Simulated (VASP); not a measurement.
Set up this calculation in VASP 6.6.1, as the native input.

| Item | Value |
| --- | --- |
| Task | single point |
| Functional | BLYP |
| Potentials or basis | VASP PAW PBE potentials, release 64 (Sr_sv, Sn_d, O) |
| Cutoff | 520 eV |
| k mesh | 4 × 4 × 4 |
| Occupations | gaussian, width 0.1 eV |
| Spin | no spin polarisation |
| Dipole correction | no |
| Further INCAR settings | ALGO = Normal; EDIFF = 1e-07; NBANDS = 29 |

The structure of SrSnO3 lies in POSCAR:

```
SrSnO3
1.0
    4.1148590000      0.0000000000      0.0000000000
    0.0000000000      4.1148590000      0.0000000000
    0.0000000000      0.0000000000      4.1148590000
Sr Sn O
1 1 3
Direct
    0.5000000000      0.5000000000      0.5000000000
    0.0000000000      0.0000000000      0.0000000000
    0.5000000000      0.0000000000      0.0000000000
    0.0000000000      0.0000000000      0.5000000000
    0.0000000000      0.5000000000      0.0000000000
```

The cell comes from a database or a generator and needn't be the stable form of this composition.

One way to write it, as run:

INCAR

```
AGGAC = 1.0 ; AGGAX = 1.0
ALDAC = 0.0 ; ALDAX = 1.0
ALGO = Normal ; EDIFF = 1E-7
ENCUT = 520 ; GGA = B5
ISIF = 2 ; ISMEAR = 0
LASPH = T ; LCHARG = T
LELF = T ; LREAL = F
LVHAR = T ; LWAVE = F
NBANDS = 29 ; NELM = 60
PREC = Accurate ; SIGMA = 0.1
```

KPOINTS

```
k-points
0
Gamma
  4 4 4
```

Potentials or basis: VASP PAW PBE potentials, release 64 (Sr_sv, Sn_d, O).

Run with:

```console
$ cat potpaw_PBE.64/Sr_sv/POTCAR potpaw_PBE.64/Sn_d/POTCAR potpaw_PBE.64/O/POTCAR > POTCAR
$ mpirun -np 1 vasp_std > vasp.out
```

Results of the run:

- Pressure: 4.0 GPa
- Band gap on the k mesh: 1.00 eV, indirect (least direct gap 1.79 eV)

Caveat: the PAW data sets were made with another functional, which shifts forces and pressure a little; spin-orbit coupling is left out, which moves the levels of the heavy elements.

Run time: 48 s on 1 thread of AMD EPYC 7R13 Processor (Zen 3), on a shared host, peak memory 0.15 GiB.
